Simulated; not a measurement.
All-electron card of NaInSe$_{2}$

```
Na In Se
1.0
     1.99843    1.15379    6.95269
    -1.99843    1.15379    6.95269
     0.00000   -2.30759    6.95269
Na In Se
1 1 2
Cartesian
  0.0000 0.0000 10.4290
  0.0000 0.0000 0.0000
  0.0000 0.0000 15.4504
  0.0000 0.0000 5.4076
```

Atom numbers follow the list: Na1, In2, Se3, Se4.

Structure from Materials Project entry mp-22473 (possibly hypothetical), not relaxed further.

No spin–orbit coupling, which matters for the heavy atoms here.

All numbers are computed: DFT, r2SCAN, all-electron LAPW, scalar-relativistic; DFT, r2SCAN, PAW with the program's default frozen-core files, scalar-relativistic; DFT, r2SCAN, all-electron PAW with datasets made for the crystal, scalar-relativistic.

For LAPW: a Γ-centred 7×7×7 k mesh, Fermi–Dirac smearing of 0.03 eV, basis error target 0.5 meV/atom, no spin polarisation. PAW takes a cutoff of 500 eV at this cell (files made with PBE, cores remade for this functional). The crystal-made all-electron datasets (AE datasets) take a cutoff of 240 eV at this cell. The runs share mesh, smearing and spin set-up. Values come from LAPW unless marked.

No spin–orbit coupling: at heavy atoms the gradients can be off by tens of per cent for that reason.

| Quantity | Value |
| --- | --- |
| Löwdin charges (with 0.08 e of the cell spilling out of the atomic basis, so their sizes and signs hang on that basis) | Na1 0.68, In2 0.43, Se3 -0.51 e |
| Band gap | 1.49 eV |
| Largest force | 0.022 eV/Å on Se3 |
| Bader charges (from the PAW run) | Na1 +0.86, In2 +1.28, Se3 -1.07 e |
| Volume per atom | 24.05 Å³ |
| Pressure at this cell | -0.1 kbar |

Q: Field gradients Vzz (crystal-made datasets): what does the calculation give?

A: Na1 -0.18 (η = 0.00), In2 0.69 (η = 0.00), Se3 -4.64 (η = 0.00) in 10²¹ V/m².

Q: Predict this quantity. Smallest direct gap on the path.

A: 1.74 eV.

Time and hardware: 3 timed runs behind this (inputs of 4 atoms) needed 48 s to 1.7 min of wall time each, on one thread (processor not recorded). Launch command: `dft run input.yaml --threads 1 --pin off --max-ram 4096MiB --backend cpu --events-out ev --progress --plain --runs-dir out`. The program was a development build.
